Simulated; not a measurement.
# From barrier to diffusion: Cr in In

Method: DFT PBEsol, scalar-relativistic, plane waves, PAW. Run with 420 eV cutoff, 3×3×3 k-mesh, Gaussian smearing of 0.10 eV, collinear spin.

Host crystal, relaxed:

```cif
data_structure
_symmetry_space_group_name_H-M 'P 1'
_symmetry_Int_Tables_number 1
_cell_length_a 3.2267
_cell_length_b 3.2267
_cell_length_c 3.2267
_cell_angle_alpha 109.471
_cell_angle_beta 109.471
_cell_angle_gamma 109.471
_cell_volume 25.86
loop_
_atom_site_label
_atom_site_type_symbol
_atom_site_fract_x
_atom_site_fract_y
_atom_site_fract_z
_atom_site_occupancy
In1 In 0.00000 0.00000 0.00000 1
```

In a supercell of 16 host sites, Cr trades places with a neighbouring In vacancy, moving 2.88 Å. Climbing-image nudged elastic band at fixed cell; the order of the saddle wasn't checked, and the small cell leaves errors of about a tenth of an eV.

| image | path (Å) | E − E(0) (eV) |
| --- | --- | --- |
| 0 | 0.00 | 0.000 |
| 1 | 0.85 | 0.069 |
| 2 | 1.70 | 0.175 |
| 3 | 2.55 | 0.282 |
| 4 | 3.40 | 0.175 |
| 5 | 4.25 | 0.069 |
| 6 | 5.10 | 0.000 |

What are the barriers forward and back, and what attempt frequency does the shape suggest?

Forward 0.28 eV, back 0.28 eV, the ends being level. For a sinusoidal profile E_b sin²(πx/l), with the Cr atom alone moving, ν = (1/l)√(E_b/2m) = 1.8×10¹² s⁻¹, within an order of magnitude of the customary 10¹³ s⁻¹; a true prefactor needs the vibrations at the minimum and at the saddle.

With ν = 10¹³ s⁻¹, how often does the exchange happen at 300, 600 and 1000 K once atom and vacancy are neighbours, taking the host as solid throughout? Does that give the diffusivity?

k = ν exp(−E_b/k_BT):
```csv
T (K),k (1/s),wait (s)
300,1.8×10⁸,5.5×10⁻⁹
600,4.3×10¹⁰,2.3×10⁻¹¹
1000,3.8×10¹¹,2.6×10⁻¹²
```

No. The atom can jump only when a vacancy is beside it, so where vacancies are thermal the activation energy of diffusion adds the vacancy's formation energy less any binding to Cr; where doping, quenching or off-stoichiometry fixes their number, it doesn't. And repeated exchanges only swap the two back and forth: Cr gets on when the vacancy moves round it by other jumps, which the correlation factor counts. An error of 0.1 eV in the barrier changes k by a factor of 48 at 300 K and 3.2 at 1000 K.

Cost: 1 run of about 44 core-minutes, on Intel Xeon 6975P-C (Granite Rapids) (shared hosts).